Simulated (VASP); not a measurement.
Crystal: NbPO5.

```xyz
14
Lattice="6.4917 0.0000 0.0000 0.0000 6.4917 0.0000 0.0000 0.0000 4.2672" Properties=species:S:1:pos:R:3 pbc="T T T"
Nb    3.2458    0.0000    0.9494
Nb    0.0000    3.2458    3.3178
P     3.2458    3.2458    2.1336
P     0.0000    0.0000    2.1336
O     3.2458    0.0000    3.4386
O     0.0000    3.2458    0.8286
O     0.1349    5.2341    3.0133
O     6.3568    1.2575    3.0133
O     4.5034    3.3807    3.0133
O     1.9883    3.1109    3.0133
O     3.1109    4.5034    1.2538
O     3.3807    1.9883    1.2538
O     5.2341    6.3568    1.2538
O     1.2575    0.1349    1.2538
```

The cell comes from a database or a generator and needn't be the stable form of this composition.

Base run:

```yaml
Program: VASP 6.6.1
Functional: r2SCAN
Potentials_or_basis: VASP PAW PBE potentials, release 64 (Nb_sv, P, O)
Cutoff: 520 eV
k_mesh: 3 × 3 × 5
Occupations: fermi-dirac, width 0.02 eV
Spin: no spin polarisation
```

Its results: band gap on the k mesh 3.71 eV, indirect (least direct gap 3.83 eV); pressure -8.8 GPa; largest force 1.099 eV/Å.

Problem. The run is repeated on the same cell with these changes: functional from r2SCAN to PBE; further incar settings from ALGO = Normal; EDIFF = 1e-08; NBANDS = 61 to ALGO = Fast; EDIFF = 1e-08; NBANDS = 61. What comes out?

Solution. Band gap on the k mesh 3.29 eV, indirect (least direct gap 3.42 eV); pressure -3.2 GPa; largest force 0.863 eV/Å.

Caveats: an odd mesh through Γ misses points on the zone boundary, where band edges often lie; the PAW data sets were made with another functional, which shifts forces and pressure a little (some runs).

Cost: of two timed runs behind this (inputs of 14 atoms), the shorter took 6.4 min of wall time and the longer 7.3 min, on one MPI rank of Intel Xeon Platinum 8375C (Ice Lake). Launch command: `mpirun -np 1 vasp_std > vasp.out`. The hosts were shared with other jobs.
